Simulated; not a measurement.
## CsS: what symmetry allows forces and stress to be

```
CELL_PARAMETERS angstrom
-2.69513 3.67657 5.01116
2.61378 -3.67657 4.96690
2.69513 3.67657 -5.01116
ATOMIC_POSITIONS crystal
Cs 0.75638 0.19668 0.44031
Cs 0.23532 0.76180 0.52648
S 0.87175 0.02076 0.88420
S 0.13656 0.02076 0.14901
```

Computed with DFT PBE, scalar-relativistic, plane waves, PAW.

Cutoff 420 eV; k points 6×6×6 on the computed 4-atom cell (Γ-centred); Gaussian smearing, width 0.02 eV; no spin polarisation.

This distorted cell has space group Cm, with 2 operations.

Without a calculation: in which directions can each atom feel a force?

A force must be left unchanged by every operation that keeps its atom in place, so it lies in the space that those operations leave fixed. Atoms that the group maps onto each other feel forces of one size.
| atom | site symmetry | operations at the site | equivalent to atom | allowed force (Cartesian) |
| --- | --- | --- | --- | --- |
| Cs1 | m | 2 | 1 | in the plane normal to (0.00, 1.00, 0.00) |
| Cs2 | m | 2 | 2 | in the plane normal to (0.00, 1.00, 0.00) |
| S3 | 1 | 1 | 3 | any direction |
| S4 | 1 | 1 | 3 | any direction |

That leaves 7 independent force components of 12, tied by 2 conditions that the forces sum to zero, so 5 remain. A relaxation in this cell that keeps the symmetry moves the atoms in these directions alone.

And the stress tensor?

It must be invariant under the point group, which leaves 4 independent components: yz, xy vanish.

Do the computed values obey this?

Yes. Forces (eV/Å):
```
Cs1  0.195  0.000  0.180
Cs2 -0.092  0.000 -0.209
S3  -0.052 -3.643  0.015
S4  -0.052  3.643  0.015
```

Stress (GPa, compression positive, xx yy zz yz xz xy): -0.90 5.27 -2.37 0.00 -0.14 0.00. The program imposes the same operations on density, forces and stress, so this confirms the analysis and is no independent test of the calculation.

Timing: the PBE single point behind this (4 atoms in its input) took 11 s on one thread (processor not recorded). Launch command: `dft run input.yaml --threads 1 --pin off --max-ram 1331MiB --backend cpu --events-out ev --progress --plain --runs-dir out`. The program was a development build.
